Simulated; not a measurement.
The system is LaTe.

```xyz
2
Lattice="0.0000 3.2180 3.2180 3.2180 0.0000 3.2180 3.2180 3.2180 0.0000" Properties=species:S:1:pos:R:3 pbc="T T T"
La    0.0000    0.0000    0.0000
Te    3.2180    3.2180    3.2180
```

- Program: an electronic-structure code
- Task: relaxation of cell and atoms
- Functional: PBEsol
- Dispersion: D4
- Potentials or basis: built-in PAW
- Cutoff: 420 eV (not typed: the program's choice for these potentials)
- k mesh: 7 × 7 × 7
- Occupations: fermi-dirac, width 0.05 eV
- Spin: no spin polarisation

At the start: volume 33.32 Å³/atom.

Where does the relaxation end?

It ends after 5 steps and the volume is 32.01 Å³/atom (-3.9 %); space group Fm-3m (No. 225, to 0.05 Å).

Step by step:
```
step  energy change (eV)  largest force (eV/Å)  volume (Å³)
   1              0.0000                0.0000        66.65
   2             -0.0077                0.0000        62.05
   3             -0.0203                0.0000        64.16
   4             -0.0204                0.0000        64.02
   5             -0.0202                0.0000        64.02
```

Final structure:
```
La Te
1.0
     0.00000    3.17521    3.17521
     3.17521    0.00000    3.17521
     3.17521    3.17521    0.00000
La Te
1 1
Direct
  0.00000 0.00000 0.00000
  0.50000 0.50000 0.50000
```

Caveat: the plane-wave basis is chosen anew once the cell has moved, so the energies of steps on either side of that aren't comparable; pairwise dispersion overbinds metals, which lowers pressure and volume; the PAW data sets come from PBE, with cores solved anew for the run's functional, which leaves a small shift of forces and pressure.

Run time: the PBEsol+D4 cell relaxation behind this (2 atoms in its input) took 5.8 s on 2 threads of AMD EPYC 7R43 (Zen 3), with a peak memory of 0.43 GiB. The command was `dft run input.yaml --threads 2 --pin off --max-ram 5632MiB --backend cpu --events-out ev --progress --plain --runs-dir out`. The host was shared with other jobs. The program was a development build.
